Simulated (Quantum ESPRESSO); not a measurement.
SiC (Moissanite 3C):

```xyz
2
Lattice="0.0000 2.1790 2.1790 2.1790 0.0000 2.1790 2.1790 2.1790 0.0000" Properties=species:S:1:pos:R:3 pbc="T T T"
Si    0.0000    0.0000    0.0000
C     3.2685    3.2685    3.2685
```

```yaml
Program: Quantum ESPRESSO 7.5
Task: phonons
Functional: LDA
Potentials_or_basis: GBRV 1.5 LDA
Cutoff: 612 eV
Density_cutoff: 4898 eV
k_mesh: 6 × 6 × 6, shifted
Occupations: fermi-dirac, width 0.05 eV
Spin: no spin polarisation
Target_pressure: 40 GPa
Form_of_the_LDA_correlation: PZ81
Mixing_beta: 0.5
Most_SCF_iterations: 120
SCF_threshold: 4e-10 Ry
```

The cell and the atoms were relaxed first at 40 GPa, to 8.86 Å³/atom (a = 2.926 Å, b = 2.926 Å, c = 2.926 Å, α = 60.00°, β = 60.00°, γ = 60.00°), and the response was taken there.

The first run showed a gap, so the response started from a second, tighter run with fixed occupations.

Task: How polar is the lattice: what are the Born charges, the two dielectric constants and the LO-TO splitting?

Result: Born charges ±2.82 e; dielectric constants 6.66 (electrons alone) and 9.71 (static); transverse and longitudinal modes at 929 and 1122 cm⁻¹.

Caveat: the cell is more than 3 GPa from zero pressure, which shifts response properties.

Time and hardware: the LDA phonon run behind this took 66 s (wall time) on one thread of Intel Xeon Platinum 8375C (Ice Lake). The host was shared, so the time is rough.
